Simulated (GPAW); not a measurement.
# PbSe (Clausthalite) (Fm-3m) in GPAW: further runs, part 2 of 2

GPAW 26.7.0.

## 3. Relaxation of cell and atoms, revPBE+D4

Input file run.py:

```python
from ase import Atoms
from ase.calculators.mixing import SumCalculator
from ase.filters import FrechetCellFilter
from ase.io import write
from ase.optimize import BFGS
from dftd4.ase import DFTD4
from gpaw import GPAW, PW

atoms = Atoms(['Pb', 'Se'],
              cell=[[0.0, 3.06065, 3.06065],
                    [3.06065, 0.0, 3.06065],
                    [3.06065, 3.06065, 0.0]],
              scaled_positions=[[0.0, 0.0, 0.0],
                                [0.5, 0.5, 0.5]],
              pbc=True)

calc = GPAW(mode=PW(600),
            xc='revPBE',
            kpts={'size': (8, 8, 8), 'gamma': True},
            occupations={'name': 'fermi-dirac', 'width': 0.05},
            nbands=19,
            convergence={'density': 1e-05, 'forces': 0.0001},
            maxiter=150,
            txt='gpaw.txt')
atoms.calc = SumCalculator([calc, DFTD4(method='revpbe')])
opt = BFGS(FrechetCellFilter(atoms), trajectory='relax.traj', logfile='-')
done = opt.run(fmax=0.05, steps=100)
calc.write('gs.gpw')
write('result.traj', atoms)
print('Converged:', done)
print('Cell:', atoms.cell.cellpar().round(4))
print('Volume:', round(atoms.get_volume(), 4))
print(atoms.get_scaled_positions().round(5))
```

Potentials or basis: the program's PAW data sets (release 1.2.1) made for this functional, pw.

Started as:

```console
$ OMP_NUM_THREADS=1 python run.py
```

gpaw.txt:

```text
__  _  _
 | _ |_)|_||  |
 |__||  | ||/\| - 26.7.0

Input parameters:
  mode=PW(ecut=600.0),
  convergence={'density': 1e-05, 'forces': 0.0001},
  kpts=MonkhorstPack(size=(8, 8, 8), gamma=True),
  maxiter=150,
  nbands=19,
  occupations=Occupations(name='fermi-dirac', width=0.05),
  xc=XC(name='revPBE')

Diagonalizing LCAO Hamiltonian
Converting LCAO to pw mode

                Se

       Pb

Atoms  # Å, Bohr magnetons
|   | symbol |        x |        y |        z |    initial magnetic moments |
|---|--------|----------|----------|----------|-----------------------------|
| 0 |     Pb | 0.000000 | 0.000000 | 0.000000 | ( 0.0000,  0.0000,  0.0000) |
| 1 |     Se | 3.060650 | 3.060650 | 3.060650 | ( 0.0000,  0.0000,  0.0000) |

Unit cell  # Å
| periodic |        x |        y |        z |  lengths |    angles |
|----------|----------|----------|----------|----------|-----------|
|      yes | 0.000000 | 3.060650 | 3.060650 | 4.328413 | 60.000000 |
|      yes | 3.060650 | 0.000000 | 3.060650 | 4.328413 | 60.000000 |
|      yes | 3.060650 | 3.060650 | 0.000000 | 4.328413 | 60.000000 |

Number of symmetries: 48
Symmetry operations  # r_c * U_cc + t_c -> r_c
|    | kind |            matrix            |
|----|------|------------------------------|
|  0 |  σ   |  1, 0, 0,  1, 0,-1,  1,-1, 0 |
|  1 |  C2  |  1, 0, 0,  1,-1, 0,  1, 0,-1 |
|  2 |  E   |  1, 0, 0,  0, 1, 0,  0, 0, 1 |
|  3 |  σ   |  1, 0, 0,  0, 0, 1,  0, 1, 0 |
|  4 |  C4  |  1, 0,-1,  1, 0, 0,  1,-1, 0 |
|  5 |  S6  |  1, 0,-1,  1,-1, 0,  1, 0, 0 |
|  6 |  σ   |  1, 0,-1,  0, 1,-1,  0, 0,-1 |
|  7 |  C3  |  1, 0,-1,  0, 0,-1,  0, 1,-1 |
|  8 |  S6  |  1,-1, 0,  1, 0, 0,  1, 0,-1 |
|  9 |  C4  |  1,-1, 0,  1, 0,-1,  1, 0, 0 |
| 10 |  C3  |  1,-1, 0,  0,-1, 1,  0,-1, 0 |
| 11 |  σ   |  1,-1, 0,  0,-1, 0,  0,-1, 1 |
| 12 |  σ   |  0, 1, 0,  1, 0, 0,  0, 0, 1 |
| 13 |  C4  |  0, 1, 0,  0, 1,-1, -1, 1, 0 |
| 14 |  C3  |  0, 1, 0,  0, 0, 1,  1, 0, 0 |
| 15 |  S6  |  0, 1, 0, -1, 1, 0,  0, 1,-1 |
| 16 |  C2  |  0, 1,-1,  1, 0,-1,  0, 0,-1 |
| 17 |  σ   |  0, 1,-1,  0, 1, 0, -1, 1, 0 |
| 18 |  S4  |  0, 1,-1,  0, 0,-1,  1, 0,-1 |
| 19 |  C4  |  0, 1,-1, -1, 1, 0,  0, 1, 0 |
| 20 |  C3  |  0, 0, 1,  1, 0, 0,  0, 1, 0 |
| 21 |  σ   |  0, 0, 1,  0, 1, 0,  1, 0, 0 |
| 22 |  S6  |  0, 0, 1,  0,-1, 1, -1, 0, 1 |
| 23 |  C4  |  0, 0, 1, -1, 0, 1,  0,-1, 1 |
| 24 |  S4  |  0, 0,-1,  1, 0,-1,  0, 1,-1 |
| 25 |  C3  |  0, 0,-1,  0, 1,-1,  1, 0,-1 |
| 26 |  C2  |  0, 0,-1,  0,-1, 0, -1, 0, 0 |
| 27 |  S6  |  0, 0,-1, -1, 0, 0,  0,-1, 0 |
| 28 |  S4  |  0,-1, 1,  1,-1, 0,  0,-1, 0 |
| 29 |  C4  |  0,-1, 1,  0, 0, 1, -1, 0, 1 |
| 30 |  C2  |  0,-1, 1,  0,-1, 0,  1,-1, 0 |
| 31 |  σ   |  0,-1, 1, -1, 0, 1,  0, 0, 1 |
| 32 |  C3  |  0,-1, 0,  1,-1, 0,  0,-1, 1 |
| 33 |  S6  |  0,-1, 0,  0, 0,-1, -1, 0, 0 |
| 34 |  S4  |  0,-1, 0,  0,-1, 1,  1,-1, 0 |
| 35 |  C2  |  0,-1, 0, -1, 0, 0,  0, 0,-1 |
| 36 |  C2  | -1, 1, 0,  0, 1, 0,  0, 1,-1 |
| 37 |  S6  | -1, 1, 0,  0, 1,-1,  0, 1, 0 |
| 38 |  S4  | -1, 1, 0, -1, 0, 1, -1, 0, 0 |
| 39 |  C3  | -1, 1, 0, -1, 0, 0, -1, 0, 1 |
| 40 |  S6  | -1, 0, 1,  0, 0, 1,  0,-1, 1 |
| 41 |  C2  | -1, 0, 1,  0,-1, 1,  0, 0, 1 |
| 42 |  C3  | -1, 0, 1, -1, 1, 0, -1, 0, 0 |
| 43 |  S4  | -1, 0, 1, -1, 0, 0, -1, 1, 0 |
| 44 |  C2  | -1, 0, 0,  0, 0,-1,  0,-1, 0 |
| 45 |  i   | -1, 0, 0,  0,-1, 0,  0, 0,-1 |
| 46 |  σ   | -1, 0, 0, -1, 1, 0, -1, 0, 1 |
| 47 |  C2  | -1, 0, 0, -1, 0, 1, -1, 1, 0 |

BZ-sampling:
  Number of BZ points: 512
  Number of IBZ points: 29

  Monkhorst-Pack size: [8, 8, 8]
  Monkhorst-Pack shift: [0.0625, 0.0625, 0.0625]

K-points  # in reciprocal-cell coordinates
|     |                                coordinates |     weight |
|-----|--------------------------------------------|------------|
|   0 | (  0.00000000,   0.00000000,   0.00000000) | 0.00195312 |
|   1 | (  0.12500000,   0.12500000,   0.00000000) | 0.01171875 |
|   2 | (  0.12500000,   0.12500000,   0.12500000) | 0.01562500 |
|   3 | (  0.25000000,   0.12500000,   0.12500000) | 0.02343750 |
|   4 | (  0.25000000,   0.25000000,   0.00000000) | 0.01171875 |
|   5 | (  0.25000000,   0.25000000,   0.12500000) | 0.04687500 |
|   6 | (  0.25000000,   0.25000000,   0.25000000) | 0.01562500 |
|   7 | (  0.37500000,   0.25000000,  -0.37500000) | 0.04687500 |
|   8 | (  0.37500000,   0.25000000,   0.12500000) | 0.04687500 |
|   9 | (  0.37500000,   0.25000000,   0.25000000) | 0.04687500 |
| ... |                                            |            |
|  28 | (  0.50000000,   0.50000000,   0.50000000) | 0.00781250 |

Plane wave coefficients: 1930
Cutoff: 600.0 eV

Spin-components: 1 (collinear spins)
Bands:           19
Projectors:      11
Spin-degeneracy: 2
Datatype:        complex128

Parallelization:
  kpt:    1
  domain: 1
  band:   1

Density:
  Valence electrons: 20.0
  Components: 1
  Grid points: [25 25 25]
  Charge: 0.0  # |e|

Potential:
  Grid points: [25 25 25]

species:
  Pb:
    name:    Lead
    Z:       82.0
    valence: 14
    core:    68
    charge:  0.0  # [|e|]
    compensation charges:
      type: gauss
      rc: 0.38  # [Å]
      lmax: 2
    cutoffs:
      filter: 2.36  # [Å]
      core: 2.43  # [Å]
    projectors
    | kind |    occ | energy [eV] | rcut [Å] |
    |------|--------|-------------|----------|
    |   6s |  2.000 |     -11.901 |    1.259 |
    |   6p |  2.000 |      -3.435 |    1.275 |
    |   5d | 10.000 |     -21.184 |    1.217 |
    |    s |        |      15.310 |    1.259 |
    |    p |        |      23.776 |    1.275 |
    |    d |        |       6.028 |    1.217 |

    Using partial waves for Pb as LCAO basis

  Se:
    name:    Selenium
    Z:       34.0
    valence: 6
    core:    28
    charge:  0.0  # [|e|]
    compensation charges:
      type: gauss
      rc: 0.27  # [Å]
      lmax: 2
    cutoffs:
      filter: 1.77  # [Å]
      core: 2.67  # [Å]
    projectors
    | kind |    occ | energy [eV] | rcut [Å] |
    |------|--------|-------------|----------|
    |   4s |  2.000 |     -17.218 |    0.847 |
    |   4p |  4.000 |      -6.473 |    1.005 |
    |    s |        |       9.994 |    0.847 |
    |    p |        |      20.738 |    1.005 |
    |    d |        |       0.000 |    0.847 |

    Using partial waves for Se as LCAO basis

Reference energy: -633393.709828  # eV

eigensolver:
  PPCG
  Converge bands: occupied
  niter=2

density mixing:
  MSR1-Mixer
  Pratt-step length: 0.05
  Maximum mixing coefficient: 0.75
  Old densities: 10
  SVD Regularization: 0.005
  Good broyden scale: 1.0
  Trust region scale: 1.0
  Backstep threshold: 4.0
  History deletion threshold: 6.0
  Fourier metric: weight=20.0, sigma=0.015

occupation numbers:
  Fermi-Dirac:
    width: 0.0500  # eV

poisson solver:
  ecut: 4800.0  # eV

xc functional:
  name: revPBE with 2 nearest neighbor stencil

convergence criteria:
- Maximum integral of absolute [dens]ity change: 1e-05 electrons / valence electron
- Maximum change in the atomic [forces] across last 2 cycles: 0.0001 eV/Ang OR
Maximum error relative to the maximum force is below inf
- Maximum [total energy] change in last 3 cyles: 0.0005 eV / valence electron
- Maximum integral of absolute [eigenst]ate change: 4e-08 eV^2 / valence electron
maximum number of iterations: 150

SCF iterations
|iter     | |      energy | eigst |  dens |force |
|---------|-|-------------|-------|-------|------|
|iter:   1| |   -8.030256 | -0.25 |       |      |
|iter:   2| |   -7.970020 | -2.07 | -1.23 |      |
|iter:   3| |   -7.776229 | -1.85 | -1.27 |      |
|iter:   4| |   -7.779500 | -3.69 | -1.89 |      |
|iter:   5| |   -7.780765c| -4.17 | -2.27 |      |
|iter:   6| |   -7.780819c| -5.46 | -3.18 |      |
|iter:   7| |   -7.780825c| -6.58 | -3.70 |      |
|iter:   8| |   -7.780825c| -7.51c| -4.44 |      |
|iter:   9| |   -7.780825c| -7.63c| -5.11c|      |
|iter:  10| |   -7.780825c| -8.51c| -5.56c|-22.47c|

Converged in 10 steps
Energy contributions relative to reference atoms: (reference = -633393.709828)

Energy contributions:
  Kinetic:          21.720849
  Coulomb:         -21.687240
  Zero:             -0.074030
  External:          0.000000
  Xc:               -7.740256
  Entropy:          -0.000297
  Spinorbit:         0.000000
  ----------------------------
  Free energy:      -7.780974
  Extrapolated:     -7.780825

dipole moment: (-25.853161, -25.853161, -25.853161)  # |e|*Ang

Fermi level: 6.385
Eigenvalues  # (at kpt = [0.000, 0.000, 0.000])
| band index |      eig [eV] | occ [0-2] |
|------------|---------------|-----------|
|          0 |       -10.682 |     2.000 |
|        ... |               |           |
|          2 |       -10.682 |     2.000 |
|          3 |       -10.680 |     2.000 |
|          4 |       -10.680 |     2.000 |
|          5 |        -7.369 |     2.000 |
|          6 |        -0.004 |     2.000 |
|          7 |         4.297 |     2.000 |
|          8 |         4.297 |     2.000 |
|          9 |         4.297 |     2.000 |
|         10 |        10.914 |     0.000 |
|         11 |        10.914 |     0.000 |
|         12 |        10.914 |     0.000 |
|         13 |        12.745 |     0.000 |
|         14 |        12.745 |     0.000 |
|         15 |        12.745 |     0.000 |
|         16 |        14.506 |     0.000 |
|         17 |        14.708 |     0.000 |
|         18 |        15.199 |     0.000 |

Gap: 0.301 eV
Transition (v -> c):
  (s=0, k=28, n=9, [0.50, 0.50, 0.50]) -> (s=0, k=28, n=10, [0.50, 0.50, 0.50])
No difference between direct/indirect transitions

Stress tensor  # eV/Ang^3
|         x |         y |         z |
|-----------|-----------|-----------|
| -0.021900 |  0.000000 | -0.000000 |
|  0.000000 | -0.021900 |  0.000000 |
| -0.000000 |  0.000000 | -0.021900 |

Forces  # eV/Ang
|        x |       y |        z |
|----------|---------|----------|
| -0.00000 | 0.00000 | -0.00000 |  # Pb   0
| -0.00000 | 0.00000 | -0.00000 |  # Se   1

# Writing to gs.gpw (mode='')
```

What came out:

| Quantity | Value |
| --- | --- |
| Free energy | -9.0163 eV |
| Pressure after relaxing | 0.1 GPa |
| Band gap on the k mesh | 0.30 eV, direct |
| Dispersion energy per atom | -0.618 eV |

Final structure:
```cif
data_structure
_symmetry_space_group_name_H-M 'P 1'
_symmetry_Int_Tables_number 1
_cell_length_a 4.3284
_cell_length_b 4.3284
_cell_length_c 4.3284
_cell_angle_alpha 60.000
_cell_angle_beta 60.000
_cell_angle_gamma 60.000
_cell_volume 57.34
loop_
_atom_site_label
_atom_site_type_symbol
_atom_site_fract_x
_atom_site_fract_y
_atom_site_fract_z
_atom_site_occupancy
Pb1 Pb 0.00000 0.00000 0.00000 1
Se1 Se 0.50000 0.50000 0.50000 1
```

Levels at points of the mesh, in eV from the valence-band top:
```tsv
k point	band 7	band 8	band 9	band 10	band 11	band 12	band 13	band 14
(0.00, 0.00, 0.00)	-6.24	-1.94	-1.94	-1.94	4.68	4.68	4.68	6.51
(0.50, 0.50, 0.00)	-7.32	-5.02	-3.28	-3.28	3.72	5.58	5.58	6.03
(0.50, 0.50, 0.50)	-8.76	-1.53	-1.53	0.00	0.30	1.66	1.66	8.60
```

Caveat: the relaxation stopped at its first step, so nothing moved; the real-space grid changes only in steps as the cell moves; spin-orbit coupling is left out, which as a rule narrows the gap of such compounds by several tenths of an eV.

## 4. Single point, PBE

Input file run.py:

```python
from ase.dft.bandgap import bandgap
from ase.io import read, write
from ase.units import GPa
from gpaw import GPAW, PW

atoms = read('POSCAR')

calc = GPAW(mode=PW(600),
            xc='PBE',
            kpts={'size': (8, 8, 8), 'gamma': True},
            occupations={'name': 'methfessel-paxton', 'order': 0, 'width': 0.011},
            nbands=19,
            convergence={'density': 1e-05, 'energy': 1e-05},
            maxiter=150,
            txt='gpaw.txt')
atoms.calc = calc
energy = atoms.get_potential_energy()
forces = atoms.get_forces()
stress = atoms.get_stress()
calc.write('gs.gpw')
write('result.traj', atoms)
print(f'Energy: {energy:.6f} eV')
print('Forces (eV/A):')
print(forces.round(4))
print('Stress (GPa):', (stress / GPa).round(3))
print('Fermi level:', round(calc.get_fermi_level(), 4), 'eV')
print(f'Gap: {bandgap(calc)[0]:.4f} eV, direct: {bandgap(calc, direct=True)[0]:.4f} eV')
```

Input file POSCAR:

```
PbSe
1.0
    0.0000000000      3.0606500000      3.0606500000
    3.0606500000      0.0000000000      3.0606500000
    3.0606500000      3.0606500000      0.0000000000
Pb Se
1 1
Direct
    0.0000000000      0.0000000000      0.0000000000
    0.5000000000      0.5000000000      0.5000000000
```

Potentials or basis: GPAW PAW data sets (gpaw-data 1.2.1), pw.

Started as:

```console
$ OMP_NUM_THREADS=1 python run.py
```

gpaw.txt:

```text
__  _  _
 | _ |_)|_||  |
 |__||  | ||/\| - 26.7.0

Input parameters:
  mode=PW(ecut=600.0),
  convergence={'density': 1e-05, 'energy': 1e-05},
  kpts=MonkhorstPack(size=(8, 8, 8), gamma=True),
  maxiter=150,
  nbands=19,
  occupations=Occupations(name='methfessel-paxton', order=0, width=0.011),
  xc=XC(name='PBE')

Diagonalizing LCAO Hamiltonian
Converting LCAO to pw mode

                Se

       Pb

Atoms  # Å, Bohr magnetons
|   | symbol |        x |        y |        z |    initial magnetic moments |
|---|--------|----------|----------|----------|-----------------------------|
| 0 |     Pb | 0.000000 | 0.000000 | 0.000000 | ( 0.0000,  0.0000,  0.0000) |
| 1 |     Se | 3.060650 | 3.060650 | 3.060650 | ( 0.0000,  0.0000,  0.0000) |

Unit cell  # Å
| periodic |        x |        y |        z |  lengths |    angles |
|----------|----------|----------|----------|----------|-----------|
|      yes | 0.000000 | 3.060650 | 3.060650 | 4.328413 | 60.000000 |
|      yes | 3.060650 | 0.000000 | 3.060650 | 4.328413 | 60.000000 |
|      yes | 3.060650 | 3.060650 | 0.000000 | 4.328413 | 60.000000 |

Number of symmetries: 48
Symmetry operations  # r_c * U_cc + t_c -> r_c
|    | kind |            matrix            |
|----|------|------------------------------|
|  0 |  σ   |  1, 0, 0,  1, 0,-1,  1,-1, 0 |
|  1 |  C2  |  1, 0, 0,  1,-1, 0,  1, 0,-1 |
|  2 |  E   |  1, 0, 0,  0, 1, 0,  0, 0, 1 |
|  3 |  σ   |  1, 0, 0,  0, 0, 1,  0, 1, 0 |
|  4 |  C4  |  1, 0,-1,  1, 0, 0,  1,-1, 0 |
|  5 |  S6  |  1, 0,-1,  1,-1, 0,  1, 0, 0 |
|  6 |  σ   |  1, 0,-1,  0, 1,-1,  0, 0,-1 |
|  7 |  C3  |  1, 0,-1,  0, 0,-1,  0, 1,-1 |
|  8 |  S6  |  1,-1, 0,  1, 0, 0,  1, 0,-1 |
|  9 |  C4  |  1,-1, 0,  1, 0,-1,  1, 0, 0 |
[... 172 lines left out ...]
|iter     | |      energy | eigst |  dens |
|---------|-|-------------|-------|-------|
|iter:   1| |   -8.650817 | -0.26 |       |
|iter:   2| |   -8.591118 | -2.07 | -1.23 |
|iter:   3| |   -8.397270 | -1.90 | -1.28 |
|iter:   4| |   -8.398904 | -3.76 | -1.89 |
|iter:   5| |   -8.399586 | -4.32 | -2.29 |
|iter:   6| |   -8.399612 | -5.59 | -3.23 |
|iter:   7| |   -8.399615c| -6.72 | -3.76 |
|iter:   8| |   -8.399615c| -7.69c| -4.47 |
|iter:   9| |   -8.399615c| -7.81c| -5.22c|

Converged in 9 steps
Energy contributions relative to reference atoms: (reference = -633377.995495)

Energy contributions:
  Kinetic:          19.960768
  Coulomb:         -20.085754
  Zero:             -0.062266
  External:          0.000000
  Xc:               -8.212363
  Entropy:          -0.000000
  Spinorbit:         0.000000
  ----------------------------
  Free energy:      -8.399615
  Extrapolated:     -8.399615

dipole moment: (-25.874213, -25.874213, -25.874213)  # |e|*Ang

Fermi level: 6.288
Eigenvalues  # (at kpt = [0.000, 0.000, 0.000])
| band index |      eig [eV] | occ [0-2] |
|------------|---------------|-----------|
|          0 |       -10.722 |     2.000 |
|        ... |               |           |
|          2 |       -10.720 |     2.000 |
|          3 |       -10.720 |     2.000 |
|          4 |       -10.720 |     2.000 |
|          5 |        -7.475 |     2.000 |
|          6 |        -0.127 |     2.000 |
|          7 |         4.217 |     2.000 |
[... 9 lines left out ...]
|         17 |        14.532 |     0.000 |
|         18 |        15.113 |     0.000 |

Gap: 0.242 eV
Transition (v -> c):
  (s=0, k=28, n=9, [0.50, 0.50, 0.50]) -> (s=0, k=28, n=10, [0.50, 0.50, 0.50])
No difference between direct/indirect transitions

Forces  # eV/Ang
|       x |       y |        z |
|---------|---------|----------|
| 0.00000 | 0.00000 |  0.00000 |  # Pb   0
| 0.00000 | 0.00000 | -0.00000 |  # Se   1

Stress tensor  # eV/Ang^3
|         x |         y |         z |
|-----------|-----------|-----------|
| -0.013862 |  0.000000 |  0.000000 |
|  0.000000 | -0.013862 | -0.000000 |
|  0.000000 | -0.000000 | -0.013862 |

# Writing to gs.gpw (mode='')
```

stdout:

```text
Energy: -8.399615 eV
Forces (eV/A):
[[ 0.  0.  0.]
 [ 0.  0. -0.]]
Stress (GPa): [-2.221 -2.221 -2.221 -0.     0.     0.   ]
Fermi level: 6.2884 eV
Gap: 0.2416 eV, direct: 0.2416 eV
```

Results:

```yaml
Free_energy: -8.3996 eV
Pressure: 2.2 GPa
Band_gap_on_the_k_mesh: 0.24 eV, direct
```

Caveat: spin-orbit coupling is left out, which as a rule narrows the gap of such compounds by several tenths of an eV.

## 5. Overview

```tsv
task	level	potentials or basis	cell	smearing	optimizer	fmax	max steps	convergence	gap on the mesh (eV)	pressure (GPa)
relaxation of cell and atoms	revPBE+D3(BJ)	the program's PAW data sets (release 1.2.1) made for this functional, pw	relaxed	fermi-dirac 0.05 eV	BFGS	0.05 eV/Å	100	density=1e-05 forces=0.0001	0.27	0.0
relaxation of cell and atoms	revPBE+D4	the program's PAW data sets (release 1.2.1) made for this functional, pw	relaxed	fermi-dirac 0.05 eV	BFGS	0.05 eV/Å	100	density=1e-05 forces=0.0001	0.30	0.1
single point	PBE	GPAW PAW data sets (gpaw-data 1.2.1), pw	as given	gaussian 0.011 eV	-	-	-	-	0.24	2.2
```

Alike in all rows: no spin polarisation; k mesh 8 × 8 × 8; cutoff (eV) 600.

Caveats: spin-orbit coupling is left out, which as a rule narrows the gap of such compounds by several tenths of an eV; the real-space grid changes only in steps as the cell moves (some runs); the relaxation stopped at its first step, so nothing moved (some runs).

Absolute energies hang on the potentials; compare differences alone.

## 6. How close it comes

Step 2. The cell as given is a measured one (28.67 Å³/atom); revPBE+D3(BJ) puts the equilibrium volume -0.9 % from it, thermal expansion not counted.

Step 3. The cell as given is a measured one (28.67 Å³/atom); revPBE+D4 puts the equilibrium volume +0.0 % from it, thermal expansion not counted.

Step 4. Against the measured gap of PbSe, 0.28 eV (direct; 300 K; a printed reference work, monograph), the calculated 0.24 eV is off by -0.04 eV. 2 values of this kind are on record (0.15 to 0.28 eV); this one was drawn at random. Spin-orbit coupling on Pb, Se is left out. The value is that of PBE on a finite k mesh, which can miss the band edges, without temperature or zero-point motion. Semilocal functionals fall short of measured gaps as a rule.
